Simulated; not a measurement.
Crystal: SrCo2As2.

```
CELL_PARAMETERS angstrom
-1.99076 1.99076 5.72436
1.99076 -1.99076 5.72436
1.99076 1.99076 -5.72436
ATOMIC_POSITIONS crystal
Sr 0.00000 0.00000 0.00000
As 0.64865 0.64865 0.00000
As 0.35135 0.35135 0.00000
Co 0.25000 0.75000 0.50000
Co 0.75000 0.25000 0.50000
```

The cell is a database's computed one.

| Quantity | Value |
| --- | --- |
| Program | unnamed code |
| Task | relaxation of cell and atoms |
| Functional | BLYP |
| Dispersion | D4 |
| Potentials or basis | built-in PAW |
| Cutoff | 420 eV (not typed: the program's choice for these potentials) |
| k mesh | 9 × 9 × 9 |
| Occupations | fermi-dirac, width 0.05 eV |
| Spin | collinear spin, ferromagnetic start |
| Starting moments | [0.0, 0.0, 0.0, 2.0, 2.0] μB |

At the start: volume 18.15 Å³/atom.

**Question.** Where does the relaxation end?

**Answer.** It ends after 8 steps; space group I4/mmm (No. 139, to 0.05 Å); moment 0.86 μB per cell.

The path:
| step | energy change (eV) | largest force (eV/Å) | volume (Å³) |
| --- | --- | --- | --- |
| 1 | 0.0000 | 0.7722 | 90.75 |
| 2 | -0.0412 | 0.1080 | 89.18 |
| 3 | -0.0489 | 0.0204 | 90.24 |
| 4 | -0.0513 | 0.0210 | 90.82 |
| 5 | -0.0519 | 0.0149 | 90.87 |
| 6 | -0.0521 | 0.0106 | 90.73 |
| 7 | -0.0521 | 0.0005 | 90.73 |
| 8 | -0.0524 | 0.0007 | 90.73 |

Final structure:
```cif
data_structure
_symmetry_space_group_name_H-M 'P 1'
_symmetry_Int_Tables_number 1
_cell_length_a 6.4893
_cell_length_b 6.4893
_cell_length_c 6.4893
_cell_angle_alpha 144.711
_cell_angle_beta 144.711
_cell_angle_gamma 50.765
_cell_volume 90.73
loop_
_atom_site_label
_atom_site_type_symbol
_atom_site_fract_x
_atom_site_fract_y
_atom_site_fract_z
_atom_site_occupancy
Sr1 Sr 0.00000 0.00000 0.00000 1
As1 As 0.64342 0.64342 0.00000 1
As2 As 0.35658 0.35658 0.00000 1
Co1 Co 0.25000 0.75000 0.50000 1
Co2 Co 0.75000 0.25000 0.50000 1
```

Caveat: the plane-wave basis is chosen anew once the cell has moved, so the energies of steps on either side of that aren't comparable; the PAW data sets come from PBE, with cores solved anew for the run's functional, which leaves a small shift of forces and pressure.

Cost: the BLYP+D4 cell relaxation behind this (5 atoms in its input) took 1.8 min of wall time on 2 threads of Intel Xeon Platinum 8488C (Sapphire Rapids), with a peak memory of 0.78 GiB. Launch command: `dft run input.yaml --threads 2 --pin off --max-ram 5632MiB --backend cpu --events-out ev --progress --plain --runs-dir out`. The host was shared, so the time is rough. The program was a development build.
